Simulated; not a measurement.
## CaF2: enthalpy against pressure

CaF2, Pnma, a = 5.796 Å, b = 3.479 Å, c = 6.836 Å. This isn't the usual stable structure of the compound. The program: LDA, PAW, 420 eV, Γ-centred 4×6×4 mesh on 12 atoms, Gaussian smearing 0.02 eV; no spin polarisation. Cell and atoms are relaxed at each pressure, and no other structure is tried, so the rows at high pressure may lie past a change of phase. y is the enthalpy over the state at zero pressure; there V0 = 11.485 Å³/atom. The pressures are the targets, met within 0.03 GPa.

| P (GPa) | y (eV/atom) |
| --- | --- |
| -3.0 | ? |
| 0.0 | 0.0000 |
| 3.0 | 0.2119 |
| 8.0 | 0.5534 |
| 15.0 | 1.0115 |
| 30.0 | 1.9343 |

Fit y = c1 P + c2 P² + c3 P³ to the other rows, say what c1 and c2 mean, and predict the missing value.

Least squares on the rows shown. y = 0.071490 P − 0.00030742 P² + 2.4548×10⁻⁶ P³. Since dH/dP = V, c1 is V0: 0.071490 eV/GPa × 160.2 = 11.453 Å³ against 11.485; c2 = −V0/(2B0) gives B0 = 116 GPa, where a Birch–Murnaghan fit to the volumes of the same runs (not shown) gives 97 GPa: a cubic over this range folds the higher terms into c2. At P = -3.0 the fit asked for gives -0.2173 eV/atom. The run gave -0.2186 eV/atom, so the fit is 0.0013 eV/atom too high, 0.06 % of the span of the series, against an rms of 0.00008 eV/atom on the fitted rows. The row lies outside the fitted range. With a term in P⁴ added, a fit to the same known rows (none to spare) predicts -0.2180 eV/atom, which recovers part of the miss; the known rows don't hold the rest.

The mesh isn't the same in all rows (4×6×4, 4×8×4).

Cost: 11 of the runs behind this (inputs of 12 atoms) took 21 to 68 s of wall time each (median 30 s), on 2 threads of virtual AMD Turin (Zen 5). For example: LDA cell relaxation, 68 s. Launch command: `dft run input.yaml --threads 2 --pin off --max-ram 5120MiB --backend cpu --events-out ev --progress --plain --runs-dir out`. The hosts were shared, and the program was a development build.
